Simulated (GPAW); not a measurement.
# TePb (Pm-3m) in GPAW: further runs

The runs below take TePb through relaxation of cell and atoms, single point, with revPBE+D4, BLYP+D3(BJ), BLYP+D4, PBE.

Program: GPAW 26.7.0. These are calculated values, not measurements. Logs are shortened: lines on timing, memory, paths and dates and some standing lists are left out, and cuts for length are marked. The log counts tension as positive stress, the text compression.

### 1 The crystal as given

Symmetry: Pm-3m, No. 221, cubic system. Conventional cell: a = 4.002 Å, b = 4.002 Å, c = 4.002 Å, α = 90.00°, β = 90.00°, γ = 90.00°. Pb (site symmetry m-3m) is surrounded by 8 Te at 3.47 Å. Te (site symmetry m-3m) has 8 Pb at 3.47 Å as nearest neighbours.

Measurements of this composition are mostly on another form, of space group No. 225.

### 2 Relaxation of cell and atoms, revPBE+D4

Input file run.py:

```python
from ase.calculators.mixing import SumCalculator
from ase.filters import FrechetCellFilter
from ase.io import read, write
from ase.optimize import BFGS
from dftd4.ase import DFTD4
from gpaw import GPAW, PW

atoms = read('TePb.xyz')

calc = GPAW(mode=PW(600),
            xc='revPBE',
            kpts={'size': (7, 7, 7), 'gamma': True},
            occupations={'name': 'fermi-dirac', 'width': 0.05},
            nbands=19,
            convergence={'density': 1e-05, 'forces': 0.0001},
            maxiter=150,
            txt='gpaw.txt')
atoms.calc = SumCalculator([calc, DFTD4(method='revpbe')])
opt = BFGS(FrechetCellFilter(atoms), trajectory='relax.traj', logfile='-')
done = opt.run(fmax=0.02, steps=40)
calc.write('gs.gpw')
write('result.traj', atoms)
print('Converged:', done)
print('Cell:', atoms.cell.cellpar().round(4))
print('Volume:', round(atoms.get_volume(), 4))
print(atoms.get_scaled_positions().round(5))
```

Input file TePb.xyz:

```xyz
2
Lattice="4.0022870000 0.0000000000 0.0000000000 0.0000000000 4.0022870000 0.0000000000 0.0000000000 0.0000000000 4.0022870000" Properties=species:S:1:pos:R:3 pbc="T T T"
Pb     0.0000000000      0.0000000000      0.0000000000
Te     2.0011435000      2.0011435000      2.0011435000
```

Potentials or basis: the program's PAW data sets (release 1.2.1) made for this functional, pw.

Command:

```
$ OMP_NUM_THREADS=1 python run.py
```

gpaw.txt:

```text
__  _  _
 | _ |_)|_||  |
 |__||  | ||/\| - 26.7.0

Input parameters:
  mode=PW(ecut=600.0),
  convergence={'density': 1e-05, 'forces': 0.0001},
  kpts=MonkhorstPack(size=(7, 7, 7), gamma=True),
  maxiter=150,
  nbands=19,
  occupations=Occupations(name='fermi-dirac', width=0.05),
  xc=XC(name='revPBE')

Diagonalizing LCAO Hamiltonian
Converting LCAO to pw mode
   .---------.
  /|         |
 * |         |
 | |         |
 | |   Te    |
 | .---------.
 |/         /
 Pb--------*

Atoms  # Å, Bohr magnetons
|   | symbol |        x |        y |        z |    initial magnetic moments |
|---|--------|----------|----------|----------|-----------------------------|
| 0 |     Pb | 0.000000 | 0.000000 | 0.000000 | ( 0.0000,  0.0000,  0.0000) |
| 1 |     Te | 2.001143 | 2.001143 | 2.001143 | ( 0.0000,  0.0000,  0.0000) |

Unit cell  # Å
| periodic |        x |        y |        z |  lengths |    angles |
|----------|----------|----------|----------|----------|-----------|
|      yes | 4.002287 | 0.000000 | 0.000000 | 4.002287 | 90.000000 |
|      yes | 0.000000 | 4.002287 | 0.000000 | 4.002287 | 90.000000 |
|      yes | 0.000000 | 0.000000 | 4.002287 | 4.002287 | 90.000000 |

Number of symmetries: 48
Symmetry operations  # r_c * U_cc + t_c -> r_c
|    | kind |            matrix            |
|----|------|------------------------------|
|  0 |  E   |  1, 0, 0,  0, 1, 0,  0, 0, 1 |
|  1 |  σ   |  1, 0, 0,  0, 1, 0,  0, 0,-1 |
|  2 |  σ   |  1, 0, 0,  0, 0, 1,  0, 1, 0 |
|  3 |  C4  |  1, 0, 0,  0, 0, 1,  0,-1, 0 |
|  4 |  C4  |  1, 0, 0,  0, 0,-1,  0, 1, 0 |
|  5 |  σ   |  1, 0, 0,  0, 0,-1,  0,-1, 0 |
|  6 |  σ   |  1, 0, 0,  0,-1, 0,  0, 0, 1 |
|  7 |  C2  |  1, 0, 0,  0,-1, 0,  0, 0,-1 |
|  8 |  σ   |  0, 1, 0,  1, 0, 0,  0, 0, 1 |
[... 229 lines left out ...]
No gap
No difference between direct/indirect transitions

Stress tensor  # eV/Ang^3
|         x |         y |         z |
|-----------|-----------|-----------|
| -0.005321 | -0.000000 |  0.000000 |
| -0.000000 | -0.005321 |  0.000000 |
|  0.000000 |  0.000000 | -0.005321 |

Forces  # eV/Ang
|        x |        y |        z |
|----------|----------|----------|
| -0.00000 | -0.00000 | -0.00000 |  # Pb   0
| -0.00000 | -0.00000 |  0.00000 |  # Te   1

Interpolating wave functions to new cell

              Te

       Pb

Atoms  # Å, Bohr magnetons
|   | symbol |         x |         y |         z |    initial magnetic moments |
|---|--------|-----------|-----------|-----------|-----------------------------|
| 0 |     Pb | -0.000000 | -0.000000 | -0.000000 | ( 0.0000,  0.0000,  0.0000) |
| 1 |     Te |  2.017420 |  2.017420 |  2.017420 | ( 0.0000,  0.0000,  0.0000) |

Unit cell  # Å
| periodic |        x |        y |        z |  lengths |    angles |
|----------|----------|----------|----------|----------|-----------|
|      yes | 4.034839 | 0.000000 | 0.000000 | 4.034839 | 90.000000 |
|      yes | 0.000000 | 4.034839 | 0.000000 | 4.034839 | 90.000000 |
|      yes | 0.000000 | 0.000000 | 4.034839 | 4.034839 | 90.000000 |

Number of symmetries: 48
Symmetry operations  # r_c * U_cc + t_c -> r_c
|    | kind |            matrix            |
|----|------|------------------------------|
|  0 |  E   |  1, 0, 0,  0, 1, 0,  0, 0, 1 |
|  1 |  σ   |  1, 0, 0,  0, 1, 0,  0, 0,-1 |
|  2 |  σ   |  1, 0, 0,  0, 0, 1,  0, 1, 0 |
|  3 |  C4  |  1, 0, 0,  0, 0, 1,  0,-1, 0 |
|  4 |  C4  |  1, 0, 0,  0, 0,-1,  0, 1, 0 |
|  5 |  σ   |  1, 0, 0,  0, 0,-1,  0,-1, 0 |
|  6 |  σ   |  1, 0, 0,  0,-1, 0,  0, 0, 1 |
|  7 |  C2  |  1, 0, 0,  0,-1, 0,  0, 0,-1 |
|  8 |  σ   |  0, 1, 0,  1, 0, 0,  0, 0, 1 |
[... 228 lines left out ...]
No gap
No difference between direct/indirect transitions

Stress tensor  # eV/Ang^3
|        x |        y |        z |
|----------|----------|----------|
| 0.000584 | 0.000000 | 0.000000 |
| 0.000000 | 0.000584 | 0.000000 |
| 0.000000 | 0.000000 | 0.000584 |

Forces  # eV/Ang
|       x |        y |       z |
|---------|----------|---------|
| 0.00000 | -0.00000 | 0.00000 |  # Pb   0
| 0.00000 |  0.00000 | 0.00000 |  # Te   1

Interpolating wave functions to new cell

              Te

       Pb

Atoms  # Å, Bohr magnetons
|   | symbol |         x |         y |         z |    initial magnetic moments |
|---|--------|-----------|-----------|-----------|-----------------------------|
| 0 |     Pb | -0.000000 | -0.000000 | -0.000000 | ( 0.0000,  0.0000,  0.0000) |
| 1 |     Te |  2.012166 |  2.012166 |  2.012166 | ( 0.0000,  0.0000,  0.0000) |

Unit cell  # Å
| periodic |        x |        y |        z |  lengths |    angles |
|----------|----------|----------|----------|----------|-----------|
|      yes | 4.024331 | 0.000000 | 0.000000 | 4.024331 | 90.000000 |
|      yes | 0.000000 | 4.024331 | 0.000000 | 4.024331 | 90.000000 |
|      yes | 0.000000 | 0.000000 | 4.024331 | 4.024331 | 90.000000 |

Number of symmetries: 48
Symmetry operations  # r_c * U_cc + t_c -> r_c
|    | kind |            matrix            |
|----|------|------------------------------|
|  0 |  E   |  1, 0, 0,  0, 1, 0,  0, 0, 1 |
|  1 |  σ   |  1, 0, 0,  0, 1, 0,  0, 0,-1 |
|  2 |  σ   |  1, 0, 0,  0, 0, 1,  0, 1, 0 |
|  3 |  C4  |  1, 0, 0,  0, 0, 1,  0,-1, 0 |
|  4 |  C4  |  1, 0, 0,  0, 0,-1,  0, 1, 0 |
|  5 |  σ   |  1, 0, 0,  0, 0,-1,  0,-1, 0 |
|  6 |  σ   |  1, 0, 0,  0,-1, 0,  0, 0, 1 |
|  7 |  C2  |  1, 0, 0,  0,-1, 0,  0, 0,-1 |
|  8 |  σ   |  0, 1, 0,  1, 0, 0,  0, 0, 1 |
[... 228 lines left out ...]
No gap
No difference between direct/indirect transitions

Stress tensor  # eV/Ang^3
|         x |         y |         z |
|-----------|-----------|-----------|
| -0.001258 |  0.000000 |  0.000000 |
|  0.000000 | -0.001258 |  0.000000 |
|  0.000000 |  0.000000 | -0.001258 |

Forces  # eV/Ang
|       x |       y |        z |
|---------|---------|----------|
| 0.00000 | 0.00000 | -0.00000 |  # Pb   0
| 0.00000 | 0.00000 |  0.00000 |  # Te   1

Interpolating wave functions to new cell

              Te

       Pb

Atoms  # Å, Bohr magnetons
|   | symbol |        x |         y |        z |    initial magnetic moments |
|---|--------|----------|-----------|----------|-----------------------------|
| 0 |     Pb | 0.000000 | -0.000000 | 0.000000 | ( 0.0000,  0.0000,  0.0000) |
| 1 |     Te | 2.005250 |  2.005250 | 2.005250 | ( 0.0000,  0.0000,  0.0000) |

Unit cell  # Å
| periodic |        x |        y |        z |  lengths |    angles |
|----------|----------|----------|----------|----------|-----------|
|      yes | 4.010499 | 0.000000 | 0.000000 | 4.010499 | 90.000000 |
|      yes | 0.000000 | 4.010499 | 0.000000 | 4.010499 | 90.000000 |
|      yes | 0.000000 | 0.000000 | 4.010499 | 4.010499 | 90.000000 |

Number of symmetries: 48
Symmetry operations  # r_c * U_cc + t_c -> r_c
|    | kind |            matrix            |
|----|------|------------------------------|
|  0 |  E   |  1, 0, 0,  0, 1, 0,  0, 0, 1 |
|  1 |  σ   |  1, 0, 0,  0, 1, 0,  0, 0,-1 |
|  2 |  σ   |  1, 0, 0,  0, 0, 1,  0, 1, 0 |
|  3 |  C4  |  1, 0, 0,  0, 0, 1,  0,-1, 0 |
|  4 |  C4  |  1, 0, 0,  0, 0,-1,  0, 1, 0 |
|  5 |  σ   |  1, 0, 0,  0, 0,-1,  0,-1, 0 |
|  6 |  σ   |  1, 0, 0,  0,-1, 0,  0, 0, 1 |
|  7 |  C2  |  1, 0, 0,  0,-1, 0,  0, 0,-1 |
|  8 |  σ   |  0, 1, 0,  1, 0, 0,  0, 0, 1 |
[... 228 lines left out ...]
No gap
No difference between direct/indirect transitions

Stress tensor  # eV/Ang^3
|         x |         y |         z |
|-----------|-----------|-----------|
| -0.003775 | -0.000000 |  0.000000 |
| -0.000000 | -0.003775 |  0.000000 |
|  0.000000 |  0.000000 | -0.003775 |

Forces  # eV/Ang
|        x |        y |        z |
|----------|----------|----------|
| -0.00000 | -0.00000 | -0.00000 |  # Pb   0
| -0.00000 | -0.00000 |  0.00000 |  # Te   1

Interpolating wave functions to new cell

              Te

       Pb

Atoms  # Å, Bohr magnetons
|   | symbol |        x |         y |        z |    initial magnetic moments |
|---|--------|----------|-----------|----------|-----------------------------|
| 0 |     Pb | 0.000000 | -0.000000 | 0.000000 | ( 0.0000,  0.0000,  0.0000) |
| 1 |     Te | 2.009412 |  2.009412 | 2.009412 | ( 0.0000,  0.0000,  0.0000) |

Unit cell  # Å
| periodic |        x |        y |        z |  lengths |    angles |
|----------|----------|----------|----------|----------|-----------|
|      yes | 4.018823 | 0.000000 | 0.000000 | 4.018823 | 90.000000 |
|      yes | 0.000000 | 4.018823 | 0.000000 | 4.018823 | 90.000000 |
|      yes | 0.000000 | 0.000000 | 4.018823 | 4.018823 | 90.000000 |

Number of symmetries: 48
Symmetry operations  # r_c * U_cc + t_c -> r_c
|    | kind |            matrix            |
|----|------|------------------------------|
|  0 |  E   |  1, 0, 0,  0, 1, 0,  0, 0, 1 |
|  1 |  σ   |  1, 0, 0,  0, 1, 0,  0, 0,-1 |
|  2 |  σ   |  1, 0, 0,  0, 0, 1,  0, 1, 0 |
|  3 |  C4  |  1, 0, 0,  0, 0, 1,  0,-1, 0 |
|  4 |  C4  |  1, 0, 0,  0, 0,-1,  0, 1, 0 |
|  5 |  σ   |  1, 0, 0,  0, 0,-1,  0,-1, 0 |
|  6 |  σ   |  1, 0, 0,  0,-1, 0,  0, 0, 1 |
|  7 |  C2  |  1, 0, 0,  0,-1, 0,  0, 0,-1 |
|  8 |  σ   |  0, 1, 0,  1, 0, 0,  0, 0, 1 |
[... 228 lines left out ...]
No gap
No difference between direct/indirect transitions

Stress tensor  # eV/Ang^3
|         x |         y |         z |
|-----------|-----------|-----------|
| -0.002248 | -0.000000 |  0.000000 |
| -0.000000 | -0.002248 |  0.000000 |
|  0.000000 |  0.000000 | -0.002248 |

Forces  # eV/Ang
|       x |       y |        z |
|---------|---------|----------|
| 0.00000 | 0.00000 | -0.00000 |  # Pb   0
| 0.00000 | 0.00000 |  0.00000 |  # Te   1

Interpolating wave functions to new cell

              Te

       Pb

Atoms  # Å, Bohr magnetons
|   | symbol |        x |         y |        z |    initial magnetic moments |
|---|--------|----------|-----------|----------|-----------------------------|
| 0 |     Pb | 0.000000 | -0.000000 | 0.000000 | ( 0.0000,  0.0000,  0.0000) |
| 1 |     Te | 2.008786 |  2.008786 | 2.008786 | ( 0.0000,  0.0000,  0.0000) |

Unit cell  # Å
| periodic |        x |        y |         z |  lengths |    angles |
|----------|----------|----------|-----------|----------|-----------|
|      yes | 4.017572 | 0.000000 | -0.000000 | 4.017572 | 90.000000 |
|      yes | 0.000000 | 4.017572 |  0.000000 | 4.017572 | 90.000000 |
|      yes | 0.000000 | 0.000000 |  4.017572 | 4.017572 | 90.000000 |

Number of symmetries: 48
Symmetry operations  # r_c * U_cc + t_c -> r_c
|    | kind |            matrix            |
|----|------|------------------------------|
|  0 |  E   |  1, 0, 0,  0, 1, 0,  0, 0, 1 |
|  1 |  σ   |  1, 0, 0,  0, 1, 0,  0, 0,-1 |
|  2 |  σ   |  1, 0, 0,  0, 0, 1,  0, 1, 0 |
|  3 |  C4  |  1, 0, 0,  0, 0, 1,  0,-1, 0 |
|  4 |  C4  |  1, 0, 0,  0, 0,-1,  0, 1, 0 |
|  5 |  σ   |  1, 0, 0,  0, 0,-1,  0,-1, 0 |
|  6 |  σ   |  1, 0, 0,  0,-1, 0,  0, 0, 1 |
|  7 |  C2  |  1, 0, 0,  0,-1, 0,  0, 0,-1 |
|  8 |  σ   |  0, 1, 0,  1, 0, 0,  0, 0, 1 |
[... 226 lines left out ...]
No gap
No difference between direct/indirect transitions

Stress tensor  # eV/Ang^3
|         x |         y |         z |
|-----------|-----------|-----------|
| -0.002475 | -0.000000 |  0.000000 |
| -0.000000 | -0.002475 |  0.000000 |
|  0.000000 |  0.000000 | -0.002475 |

Forces  # eV/Ang
|       x |        y |       z |
|---------|----------|---------|
| 0.00000 | -0.00000 | 0.00000 |  # Pb   0
| 0.00000 | -0.00000 | 0.00000 |  # Te   1

# Writing to gs.gpw (mode='')
```

It took 81 s on 1 thread of Arm Neoverse V1, shared host; peak memory 0.22 GiB.

Results:

* Free energy: -8.1795 eV
* Relaxed volume: 32.42 Å³/atom
* Relaxed cell: a = 4.018 Å, b = 4.018 Å, c = 4.018 Å, α = 90.00°, β = 90.00°, γ = 90.00°
* Space group after relaxing (to 0.05 Å): Pm-3m (No. 221)
* Energy gained by relaxing: 6.2 meV/atom
* Ionic steps: 6
* Pressure after relaxing: -0.1 GPa
* Band gap on the k mesh: none (metal or under the smearing width)
* Dispersion energy per atom: -0.726 eV

The path:
```csv
step,energy change (eV),largest force (eV/Å),pressure (GPa),volume (Å³)
1,0.0000,0.0000,5.67,64.11
2,-0.0041,0.0000,-2.63,65.69
3,-0.0108,0.0000,-1.51,65.18
4,-0.0100,0.0000,2.30,64.51
5,-0.0123,0.0000,-0.40,64.91
6,-0.0124,0.0000,-0.08,64.85
```

Final structure:
```yaml
crystal:
  lattice:
    - [4.01757, 0.00000, 0.00000]
    - [0.00000, 4.01757, 0.00000]
    - [0.00000, 0.00000, 4.01757]
  atoms:
    - { symbol: Pb, position: [0.00000, 0.00000, 0.00000] }
    - { symbol: Te, position: [0.50000, 0.50000, 0.50000] }
```

Caveat: the real-space grid changes only in steps as the cell moves; pairwise dispersion overbinds metals, which lowers pressure and volume. The run has no spin-orbit coupling, so splittings on Pb, Te are missing.

(Part 1 of 2 ends here.)
